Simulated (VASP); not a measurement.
## Cu2WSe4 under changes of volume

One of the cells (25.257 Å³/atom); the others are scaled copies at fixed shape and fractional positions:

```
CELL_PARAMETERS angstrom
-2.79846 2.79846 5.64390
2.79846 -2.79846 5.64390
2.79846 2.79846 -5.64390
ATOMIC_POSITIONS crystal
W 0.00000 0.00000 0.00000
Se 0.11713 0.11713 0.48446
Se 0.63267 0.63267 0.51554
Se 0.36733 0.88287 0.00000
Se 0.88287 0.36733 0.00000
Cu 0.50000 0.00000 0.50000
Cu 0.00000 0.50000 0.50000
```

The cell comes from a database or a generator and needn't be the stable form of this composition.

| Property | Result |
| --- | --- |
| Program | VASP 6.6.1 |
| Functional | PBE |
| Potentials or basis | VASP PAW PBE potentials, release 64 (W_sv, Se, Cu) |
| Cutoff | 520 eV |
| k mesh | 7 × 7 × 7 |
| Occupations | fermi-dirac, width 0.05 eV |
| Spin | no spin polarisation |

| volume (Å³/atom) | energy over the lowest point (meV/atom) | pressure (GPa) | gap on the mesh (eV) | largest force (eV/Å) |
| --- | --- | --- | --- | --- |
| 23.276 | 52.37 | 8.3 | 1.43 | 1.575 |
| 23.771 | 30.19 | 6.1 | 1.41 | 1.148 |
| 24.266 | 14.50 | 4.1 | 1.39 | 0.752 |
| 25.257 | 0.00 | 0.7 | 1.35 | 0.071 |
| 25.752 | 0.07 | -0.8 | 1.33 | 0.277 |
| 26.247 | ? | ? | ? | ? |

Problem. What does the run at 26.247 Å³/atom give?

Solution. Energy over the lowest point 4.36 meV/atom; pressure -2.1 GPa; gap on the mesh 1.31 eV; largest force 0.566 eV/Å.

Worked out: A Birch-Murnaghan fit of order 3 (a polynomial in V^(-2/3)) to the other rows has its minimum at 25.49 Å³/atom with B0 = V·E''(V) = 74 GPa and B' = 4.5 at fixed shape and positions, which overstates the stiffness. It gives 4.36 meV/atom at 26.247 Å³/atom, against the run's 4.36, and -dE/dV = -2.0 GPa, against -2.1. A straight line through the other rows of the gap, of slope -0.99 eV per unit of ln V, extrapolates to 1.31 eV, against the run's 1.31.

Energies are extrapolated to zero smearing.

Caveats: spin-orbit coupling is left out, which moves the levels of the heavy elements; an odd mesh through Γ misses points on the zone boundary, where band edges often lie; forces of over 1 eV/Å show positions far from the minimum, so gaps and moduli don't describe the material at rest (some runs).

Run times: 6 timed runs behind this (PBE equation of state; inputs of 7 atoms) needed 5.5 to 7.5 min of wall time each (median 6.8 min), on one MPI rank of AMD EPYC 9R14 (Zen 4). Launch command: `mpirun -np 1 vasp_std > vasp.out`. The hosts were shared with other jobs.
